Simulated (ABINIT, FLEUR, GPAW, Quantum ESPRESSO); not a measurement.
# BaFeO3: net moment per atom by level of theory

```yaml
crystal:
  lattice:
    - [4.02000, 0.00000, 0.00000]
    - [0.00000, 4.02000, 0.00000]
    - [0.00000, 0.00000, 4.02000]
  atoms:
    - { symbol: Ba, position: [0.00000, 0.00000, 0.00000] }
    - { symbol: Fe, position: [0.50000, 0.50000, 0.50000] }
    - { symbol: O, position: [0.50000, 0.00000, 0.50000] }
    - { symbol: O, position: [0.00000, 0.50000, 0.50000] }
    - { symbol: O, position: [0.50000, 0.50000, 0.00000] }
```

```tsv
rung	level	program and potentials	cutoff (eV)	k mesh	smearing	task	core time	chip	net moment per atom (μB)	notes
GGA	PBEsol	GPAW, PAW data sets generated for this functional	800	7 × 7 × 7	fermi-dirac 0.05	single point	-	Arm Neoverse V2	0.77	7.2 valence electrons an atom on average
GGA + U (2 eV)	PBEsol+U (Fe d U = 2 eV)	GPAW, PAW data sets generated for this functional	800	6 × 6 × 6	fermi-dirac 0.05	band structure	-	Intel Xeon 6975P-C Granite Rapids	0.82	7.2 valence electrons an atom on average
GGA + U (6 eV)	PBEsol+U (Fe d U = 6 eV)	GPAW, PAW data sets generated for this functional	800	6 × 6 × 6	fermi-dirac 0.05	band structure	-	Intel Xeon 6975P-C Granite Rapids	0.86	7.2 valence electrons an atom on average
GGA + U (3 eV)	PBEsol+U (Fe d U = 3 eV)	GPAW, PAW data sets generated for this functional	800	6 × 6 × 6	fermi-dirac 0.05	band structure	-	Arm Neoverse V2	0.83	7.2 valence electrons an atom on average
GGA + U (1 eV)	PBEsol+U (Fe d U = 1 eV)	GPAW, PAW data sets generated for this functional	800	6 × 6 × 6	fermi-dirac 0.05	band structure	-	Arm Neoverse V2	0.81	7.2 valence electrons an atom on average
GGA	PBEsol	GPAW, PAW data sets generated for this functional	800	6 × 6 × 6	fermi-dirac 0.05	band structure	-	Arm Neoverse V2	0.77	7.2 valence electrons an atom on average
GGA + U (4 eV)	PBEsol+U (Fe d U = 4 eV)	GPAW, PAW data sets generated for this functional	800	6 × 6 × 6	fermi-dirac 0.05	band structure	-	Arm Neoverse V2	0.85	7.2 valence electrons an atom on average
GGA + U (8 eV)	PBEsol+U (Fe d U = 8 eV)	GPAW, PAW data sets generated for this functional	800	6 × 6 × 6	fermi-dirac 0.05	band structure	-	Arm Neoverse V2	0.83	7.2 valence electrons an atom on average
LDA	LDA	Quantum ESPRESSO, GBRV 1.5 LDA	762	7 × 7 × 7	fermi-dirac 0.05	band structure	4.9 min	Arm Neoverse V2	0.77	8.8 valence electrons an atom on average
LDA	LDA	GPAW, the program's PAW data sets (release 1.2.1) made for this functional	800	6 × 6 × 6	fermi-dirac 0.05	band structure	-	Arm Neoverse V2	0.77	7.2 valence electrons an atom on average
GGA	PBEsol	Quantum ESPRESSO, GBRV 1.5 PBEsol	762	7 × 7 × 7	fermi-dirac 0.05	band structure	6 min	Arm Neoverse V1	0.77	8.8 valence electrons an atom on average
GGA	PBEsol	ABINIT, PseudoDojo NC SR PBEsol v0.4 stringent	1497	5 × 5 × 5	fermi-dirac 0.05	single point	-	Intel Xeon Platinum 8488C Sapphire Rapids	0.75	8.8 valence electrons an atom on average
GGA	PBEsol	FLEUR, all-electron, FLAPW	-	7 × 7 × 7	fermi-dirac 0.05	single point	-	Intel Xeon Platinum 8259CL Skylake/Cascade Lake	0.77	-
GGA	PBEsol	ABINIT, PseudoDojo NC SR PBEsol v0.4 stringent	1497	8 × 8 × 8, shifted	fermi-dirac 0.05	optical spectrum	-	Intel Xeon Platinum 8488C Sapphire Rapids	0.75	8.8 valence electrons an atom on average
```

Times are single runs on shared hosts and different chips, so they are rough; meshes, cutoffs and the tasks' sizes weigh on the time. All rows: collinear spin, ferromagnetic start. Smearing widths are in eV. The cell comes from a database and isn't always the measured one. For a metal such meshes aren't converged. Meshes differ between rows, which moves values too. Meshes are those of the run's cell of 5 atoms unless a note names another. A magnetic state is the one that its parallel start led to; the crystal's real order can differ. Runs on faulty files, with rough fits or with known faults for this quantity aren't shown. PBE isn't shown for this crystal. No row holds spin-orbit coupling.

By rung: LDA 0.77; GGA 0.75 to 0.77; GGA + U (2 eV) 0.82; GGA + U (6 eV) 0.86; GGA + U (3 eV) 0.83; GGA + U (1 eV) 0.81; GGA + U (4 eV) 0.85; GGA + U (8 eV) 0.83 (μB).

Quantum ESPRESSO was version 7.5.
